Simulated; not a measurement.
Runs of the program on Ti2CN. Symmetry: R-3m, No. 166, trigonal system. Conventional cell: a = 3.027 Å, b = 3.027 Å, c = 14.867 Å, α = 90.00°, β = 90.00°, γ = 120.00°. Ti (site symmetry 3m) is surrounded by 3 C at 2.14 Å and 3 N at 2.15 Å. N (site symmetry -3m) has 6 Ti at 2.15 Å as nearest neighbours. C (site symmetry -3m) is surrounded by 6 Ti at 2.14 Å. The cell comes from a database or a generator and needn't be the stable form of this composition.

```tsv
task	level	cutoff (eV)	basis error allowed	pressure (GPa)	largest force (eV/Å)
band structure	PBEsol	308	0.002 eV/atom	-6.8	0.10
band structure	r2SCAN	309	0.002 eV/atom	-1.1	-
band structure	LDA	307	0.002 eV/atom	-13.0	(a)
single point	PBEsol	334	0.001 eV/atom	-6.8	0.10
```

Alike in all rows: potentials or basis all-electron LAPW, scalar-relativistic; no spin polarisation; cell as given; k mesh 10 × 10 × 10; smearing fermi-dirac 0.05 eV.

Q: Estimate the missing entries.

A: (a) 0.14.

Not every run made on this cell is shown here.

Time and hardware: 4 timed runs behind this (inputs of 4 atoms) took 15 to 29 s of wall time each, on 2 threads of Arm Neoverse V2 or Intel Xeon 6975P-C (Granite Rapids). The hosts were shared with other jobs. The program was a development build.
